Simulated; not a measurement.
**YP (Fm-3m) under several functionals**

Plane-wave DFT with scalar-relativistic PAW potentials. The same structure was relaxed (cell and atoms, symmetry kept) in separate runs at each level. No spin polarisation.

Task: How do the levels PBE, PBEsol, r2SCAN compare?

Result:
| level | cutoff (eV) | k mesh | V (Å³/atom) | a (Å) | B0 (GPa) |
| --- | --- | --- | --- | --- | --- |
| PBEsol | 420 | 14×14×14 | 21.991 | 5.603 | – |
| PBE | 420 | 14×14×14 | 22.787 | 5.670 | 86 |
| r2SCAN | 500 | 14×14×14 | 22.950 | 5.684 | – |

The usual order of volumes, PBEsol < PBE, holds here (21.991, 22.787 Å³/atom). As a rule PBEsol, built on the gradient expansion of slowly varying densities, lies between LDA and PBE; PBE's stronger gradient term for exchange weakens bonds. r2SCAN lies 0.7 % over PBE in volume.

Time and hardware: 10 of the runs behind this (inputs of 2 atoms) took 3 to 34 s of wall time each (median 3.9 s), on one thread of Arm Neoverse V1 (where recorded). Some hosts were shared with other jobs. The program was a development build.
